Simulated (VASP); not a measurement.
The system is ZnPt.

```
Pt Zn
1.0
     2.86400    0.00000    0.00000
     0.00000    2.86400    0.00000
     0.00000    0.00000    3.51000
Pt Zn
1 1
Direct
  0.00000 0.00000 0.00000
  0.50000 0.50000 0.50000
```

Base run:

```yaml
Program: VASP 6.6.1
Functional: RPBE
Potentials_or_basis: VASP PAW PBE potentials, release 64 (Pt, Zn)
Cutoff: 520 eV
k_mesh: 9 × 9 × 8
Occupations: fermi-dirac, width 0.05 eV
Spin: no spin polarisation
```

Its results: pressure 7.1 GPa.

**Question.** The run is repeated on the same cell with these changes: functional from RPBE to BLYP. What comes out?

**Answer.** Pressure 14.0 GPa.

Caveats: the PAW data sets were made with another functional, which shifts forces and pressure a little.

Time and hardware: of two timed runs behind this (inputs of 2 atoms), the shorter needed 2.1 min of wall time and the longer 2.4 min, on one MPI rank of AMD EPYC 7571. The hosts were shared with other jobs, which can slow a run.
